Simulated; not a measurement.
## Compressing In2Au

Computed with an electronic-structure code, DFT PBE, scalar-relativistic, plane waves, PAW. Run with 420 eV cutoff, 12×12×12 k-mesh, Gaussian smearing of 0.10 eV, no spin polarisation.

The relaxed crystal:

```yaml
crystal:
  lattice:
    - [0.00000, 3.34735, 3.34735]
    - [3.34735, 0.00000, 3.34735]
    - [3.34735, 3.34735, 0.00000]
  atoms:
    - { symbol: In, position: [0.25000, 0.25000, 0.25000] }
    - { symbol: In, position: [0.75000, 0.75000, 0.75000] }
    - { symbol: Au, position: [0.00000, 0.00000, 0.00000] }
```

Cell and atoms are relaxed at each pressure within the symmetry of the start, at zero temperature, so transitions that lower the symmetry aren't seen. The k-mesh given is that at zero pressure and may differ at others.

Spin–orbit coupling is left out, which can shift energies with elements as heavy as these.

Task: Give the structure at 60 GPa.

Result:
```yaml
crystal:
  lattice:
    - [0.00000, 2.95497, 2.95497]
    - [2.95497, 0.00000, 2.95497]
    - [2.95497, 2.95497, 0.00000]
  atoms:
    - { symbol: In, position: [0.25000, 0.25000, 0.25000] }
    - { symbol: In, position: [0.75000, 0.75000, 0.75000] }
    - { symbol: Au, position: [0.00000, 0.00000, 0.00000] }
```
The structure is cubic, space group Fm-3m (No. 225). The conventional cell has a = 5.910 Å, b = 5.910 Å, c = 5.910 Å, α = 90.00°, β = 90.00°, γ = 90.00°. Around In (site symmetry -43m) lie 4 Au at 2.56 Å. Au (site symmetry m-3m) is surrounded by 8 In at 2.56 Å.

Time and hardware: 7 of the runs behind this (inputs of 3 atoms) took 9 to 35 s of wall time each (median 29 s), on 1 to 2 threads of Arm Neoverse V2 (where recorded). For example: PBE cell relaxation, 9 s on 2 threads. Some hosts were shared, so the times are rough. The program was a development build.
